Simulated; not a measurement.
**CdHgTe2 (R3m)**

Theory: DFT PBEsol, scalar-relativistic, plane waves, PAW.

Settings: cutoff 420 eV, Γ-centred mesh 12×12×12 on the computed 4-atom cell, Gaussian smearing of 0.10 eV; no spin polarisation.

The structure is relaxed at this level of theory with its symmetry kept. Whether it is the stable form of this composition wasn't checked.

```yaml
crystal:
  lattice:
    - [2.29951, 1.32762, 7.49501]
    - [-2.29951, 1.32762, 7.49501]
    - [0.00000, -2.65524, 7.49501]
  atoms:
    - { symbol: Cd, position: [0.99974, 0.99974, 0.99974] }
    - { symbol: Hg, position: [0.49996, 0.49996, 0.49996] }
    - { symbol: Te, position: [0.12489, 0.12489, 0.12489] }
    - { symbol: Te, position: [0.62541, 0.62541, 0.62541] }
```

```
Space group                                                                           : R3m (No. 160)
Volume per atom                                                                       : 34.32 Å³
Formation energy from the elements' standard states (Br, Hg as crystals; uncorrected) : -0.263 eV/atom
Kohn–Sham band gap                                                                    : zero, with almost no states at the Fermi level
Density of states at the Fermi level                                                  : 0.00 states/eV per cell (so small that it hangs on the mesh: a semimetal, or crossings between mesh points)
Löwdin character within 0.5 eV of the Fermi level                                     : Te 5p 88 %
Bulk modulus                                                                          : 42 GPa
Its pressure derivative                                                               : 5.0
Bader charges (e)                                                                     : Cd (1 in the cell) 0.47, Hg (1 in the cell) 0.09, Te (1 in the cell) -0.18, Te (1 in the cell) -0.38
```

Spin-orbit coupling is left out, which matters for the bands of heavy elements.

Cost: 9 of the runs behind this took 3.1 s to 10 min of wall time each (median 1.9 min), on 1 to 4 threads of Arm Neoverse V2 or Intel Xeon 6975P-C (Granite Rapids), where recorded. Among them: PBEsol fixed-volume relaxation (4 runs), 1.8 to 3.2 min each on one thread; PBEsol single point, 4.1 min on one thread; PBEsol cell relaxation, 10 min on one thread. Each time covers all that its run computed. Some hosts were shared, so the times are rough. The program was a development build.
